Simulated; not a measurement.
Crystal: CoGe.

```
CELL_PARAMETERS angstrom
4.57947 0.00000 0.00000
0.00000 4.57947 0.00000
0.00000 0.00000 4.57947
ATOMIC_POSITIONS crystal
Ge 0.16019 0.33981 0.66019
Ge 0.33981 0.66019 0.16019
Ge 0.66019 0.16019 0.33981
Ge 0.83981 0.83981 0.83981
Co 0.86317 0.63683 0.36317
Co 0.63683 0.36317 0.86317
Co 0.36317 0.86317 0.63683
Co 0.13683 0.13683 0.13683
```

The cell is a database's computed one.

Base run:

* Program: an electronic-structure code
* Functional: PBEsol
* Potentials or basis: built-in PAW
* Cutoff: 420 eV (not typed: the program's choice for these potentials)
* k mesh: 5 × 5 × 5
* Occupations: fermi-dirac, width 0.05 eV
* Spin: collinear spin, ferromagnetic start
* Starting moments: [0.0, 0.0, 0.0, 0.0, 2.0, 2.0, 2.0, 2.0] μB
* Fixed moment: 8 μB

Its results: pressure 19.3 GPa; site moments Ge +0.13; Co +1.74 μB; largest force 0.555 eV/Å.

**Question.** After a change of settings the same cell gave: pressure 0.9 GPa; site moments Ge -0.00; Co +0.51 μB; largest force 0.009 eV/Å. Which change was it?
A. fixed moment from 8 μB to 10 μB; moments at the start from [0.0, 0.0, 0.0, 0.0, 2.0, 2.0, 2.0, 2.0] to [0.0, 0.0, 0.0, 0.0, 2.5, 2.5, 2.5, 2.5]
B. fixed moment from 8 μB to 16 μB; moments at the start from [0.0, 0.0, 0.0, 0.0, 2.0, 2.0, 2.0, 2.0] to [0.0, 0.0, 0.0, 0.0, 4.0, 4.0, 4.0, 4.0]
C. fixed moment from 8 μB to 6 μB; moments at the start from [0.0, 0.0, 0.0, 0.0, 2.0, 2.0, 2.0, 2.0] to [0.0, 0.0, 0.0, 0.0, 1.5, 1.5, 1.5, 1.5]
D. fixed moment from 8 μB to 2 μB; moments at the start from [0.0, 0.0, 0.0, 0.0, 2.0, 2.0, 2.0, 2.0] to [0.0, 0.0, 0.0, 0.0, 0.5, 0.5, 0.5, 0.5]

**Answer.** D.

Caveats: the total moment is fixed, so each spin has its own Fermi level; the PAW data sets come from PBE, with cores solved anew for the run's functional, which leaves a small shift of forces and pressure; the thresholds are loose for stress.

Time and hardware: 7 timed runs behind this (PBEsol single point; inputs of 8 atoms) took 4.9 to 7.9 s of wall time each (median 5.4 s), on 4 threads of Arm Neoverse V2. Launch command: `dft run input.yaml --threads 4 --pin off --max-ram 11264MiB --backend cpu --events-out ev --progress --plain --runs-dir out`. The hosts were shared with other jobs. The program was a development build.
